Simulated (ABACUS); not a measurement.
**CsAu under changes of volume**

One of the cells (38.600 Å³/atom); the others are scaled copies at fixed shape and fractional positions:

```
CELL_PARAMETERS angstrom
4.25800 0.00000 0.00000
0.00000 4.25800 0.00000
0.00000 0.00000 4.25800
ATOMIC_POSITIONS crystal
Au 0.00000 0.00000 0.00000
Cs 0.50000 0.50000 0.50000
```

```yaml
Program: ABACUS 3.10.1
Functional: PBEsol
Potentials_or_basis: PseudoDojo NC SR 0.4.1 PBEsol standard
Cutoff: 1034 eV
Density_cutoff: 4136 eV
Basis: plane waves
k_mesh: 6 × 6 × 6
Occupations: fermi-dirac, width 0.05 eV
Spin: no spin polarisation
```

```csv
volume (Å³/atom),energy over the lowest point (meV/atom),pressure (GPa),gap on the mesh (eV)
36.284,0.00,-0.1,0.81
37.056,1.37,-0.4,0.84
37.828,4.03,-0.7,0.87
38.600,7.80,-0.9,0.90
39.372,?,?,?
40.144,18.14,-1.3,0.96
40.916,24.48,-1.4,0.98
```

Question: What does the run at 39.372 Å³/atom give?

Answer: Energy over the lowest point 12.54 meV/atom; pressure -1.1 GPa; gap on the mesh 0.93 eV.

Worked out: A Birch-Murnaghan fit of order 3 (a polynomial in V^(-2/3)) to the other rows has its minimum at 35.94 Å³/atom, just outside them, with B0 = V·E''(V) = 15.0 GPa and B' = 5.2. It gives 12.55 meV/atom at 39.372 Å³/atom, against the run's 12.54, and -dE/dV = -1.1 GPa, against -1.1. A straight line through the other rows of the gap, of slope 1.44 eV per unit of ln V, gives 0.93 eV, against the run's 0.93.

Energies are extrapolated to zero smearing.

Caveats: spin-orbit coupling is left out, which moves the levels of the heavy elements.

A mesh can miss the band edges.

Cost: 7 timed runs behind this (PBEsol equation of state; inputs of 2 atoms) needed 9.2 to 18 s of wall time each (median 11 s), on 4 MPI ranks of Intel Xeon Platinum 8375C (Ice Lake). Launch command: `OMP_NUM_THREADS=1 mpirun -np 4 abacus > log`. The hosts were shared, so the times are rough.
